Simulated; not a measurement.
Geometry optimisation: input, command and trajectory.

```yaml
crystal:
  lattice:
    - [4.6495, -2.368, 0.0]
    - [4.6495, 2.368, 0.0]
    - [-4.27315, 0.0, 7.91292]
  atoms:
    - { symbol: Ba, position: [0.8554, 0.1446, 0.25] }
    - { symbol: Ba, position: [0.1446, 0.8554, 0.75] }
    - { symbol: S, position: [0.8058, 0.5148, 0.0206] }
    - { symbol: S, position: [0.4852, 0.1942, 0.4794] }
    - { symbol: S, position: [0.1942, 0.4852, 0.9794] }
    - { symbol: S, position: [0.5148, 0.8058, 0.5206] }
basis:
  ecutwfc: 420
kpoints:
  mp_grid: { grid: [8, 8, 4] }
hamiltonian:
  xc: lda
scf:
  occupations: { method: gaussian, width: 0.02 }
output:
  forces: true
  stress: true
  eigenvalues: true
relax:
  adjacent_minimum: "off"
  f_tol: 0.005
  max_steps: 80
  cell: { stress_tol: 0.05 }
```

```bash
dft run input.yaml --threads 1 --pin off --max-ram 2560MiB --backend cpu --events-out ev --progress --plain --runs-dir out
```

All numbers below come from DFT LDA, scalar-relativistic, plane waves, PAW.

Of 7 frames 6 are shown, positions in Å and forces in eV/Å; the SCF threshold varies from step to step. Steps run on the plane waves of an earlier cell, with a Pulay correction in the pressure. The basis is chosen afresh for the last frame, the zero of the energies, and at times for earlier ones too; energy and pressure can step there, also at an unchanged geometry. Where two frames share a geometry here, they differ by under 2 meV/atom and 0.3 GPa. The mark taken_back stands on steps that the optimiser undid.

```xyz
6
Lattice="4.6495 -2.3680 0.0000 4.6495 2.3680 0.0000 -4.2732 0.0000 7.9129" Properties=species:S:1:pos:R:3:forces:R:3 pbc="T T T" step=1 free_energy_over_end_meV_per_atom=15.37 pressure_GPa=-2.41
Ba    3.5812   -1.6832    1.9782    0.0000   -0.0607    0.0000
Ba    1.4446    1.6832    5.9347    0.0000    0.0607    0.0000
S     6.0521   -0.6891    0.1630    0.0303   -0.0001    0.0341
S     1.1103   -0.6891    3.7935   -0.0303   -0.0001   -0.0341
S    -1.0263    0.6891    7.7499   -0.0303    0.0001   -0.0341
S     3.9155    0.6891    4.1195    0.0303    0.0001    0.0341
6
Lattice="4.4524 -2.3037 -0.0088 4.4524 2.3037 -0.0088 -4.1070 0.0000 7.7644" Properties=species:S:1:pos:R:3:forces:R:3 pbc="T T T" step=2 free_energy_over_end_meV_per_atom=3.58 pressure_GPa=1.45
Ba    3.4257   -1.6610    1.9323    0.0000    0.0161    0.0000
Ba    1.3722    1.6610    5.8145    0.0000   -0.0161    0.0000
S     5.7641   -0.6532    0.1567    0.0060   -0.0226    0.0387
S     1.0872   -0.6532    3.7078   -0.0060   -0.0226   -0.0387
S    -0.9663    0.6532    7.5900   -0.0060    0.0226   -0.0387
S     3.7106    0.6532    4.0389    0.0060    0.0226    0.0387
6
Lattice="4.5044 -2.3227 -0.0058 4.5044 2.3227 -0.0058 -4.1497 0.0000 7.8591" Properties=species:S:1:pos:R:3:forces:R:3 pbc="T T T" step=3 free_energy_over_end_meV_per_atom=0.02 pressure_GPa=-0.13
Ba    3.4670   -1.6696    1.9590    0.0000   -0.0034    0.0000
Ba    1.3922    1.6696    5.8885    0.0000    0.0034    0.0000
S     5.8403   -0.6648    0.1646   -0.0042    0.0004    0.0096
S     1.0937   -0.6648    3.7533    0.0042    0.0004   -0.0096
S    -0.9812    0.6648    7.6828    0.0042   -0.0004   -0.0096
S     3.7655    0.6648    4.0941   -0.0042   -0.0004    0.0096
6
Lattice="4.4933 -2.3197 -0.0072 4.4933 2.3197 -0.0072 -4.1419 0.0000 7.8657" Properties=species:S:1:pos:R:3:forces:R:3 pbc="T T T" step=4 free_energy_over_end_meV_per_atom=-0.06 pressure_GPa=0.00
Ba    3.4578   -1.6682    1.9592    0.0000   -0.0002    0.0000
Ba    1.3869    1.6682    5.8921    0.0000    0.0002    0.0000
S     5.8238   -0.6637    0.1639   -0.0059    0.0017    0.0030
S     1.0918   -0.6637    3.7546    0.0059    0.0017   -0.0030
S    -0.9791    0.6637    7.6874    0.0059   -0.0017   -0.0030
S     3.7529    0.6637    4.0967   -0.0059   -0.0017    0.0030
6
Lattice="4.4933 -2.3187 -0.0097 4.4933 2.3187 -0.0097 -4.1460 0.0000 7.8700" Properties=species:S:1:pos:R:3:forces:R:3 pbc="T T T" step=5 free_energy_over_end_meV_per_atom=-0.05 pressure_GPa=-0.03 taken_back
Ba    3.4568   -1.6670    1.9578    0.0000    0.0008    0.0000
Ba    1.3837    1.6670    5.8928    0.0000   -0.0008    0.0000
S     5.8221   -0.6643    0.1619    0.0177   -0.0085   -0.0039
S     1.0914   -0.6643    3.7538   -0.0177   -0.0085    0.0039
S    -0.9817    0.6643    7.6888   -0.0177    0.0085    0.0039
S     3.7491    0.6643    4.0969    0.0177    0.0085   -0.0039
6
Lattice="4.4926 -2.3192 -0.0083 4.4926 2.3192 -0.0083 -4.1430 0.0000 7.8683" Properties=species:S:1:pos:R:3:forces:R:3 pbc="T T T" step=7 free_energy_over_end_meV_per_atom=0.00 pressure_GPa=0.00
Ba    3.4568   -1.6676    1.9588    0.0000    0.0003    0.0000
Ba    1.3853    1.6676    5.8929    0.0000   -0.0003    0.0000
S     5.8223   -0.6640    0.1630   -0.0005   -0.0005    0.0004
S     1.0913   -0.6640    3.7546    0.0005   -0.0005   -0.0004
S    -0.9802    0.6640    7.6888    0.0005    0.0005   -0.0004
S     3.7507    0.6640    4.0971   -0.0005    0.0005    0.0004
```

It took 110 s on 1 thread of Arm Neoverse V2 (shared host), peak memory 0.58 GiB.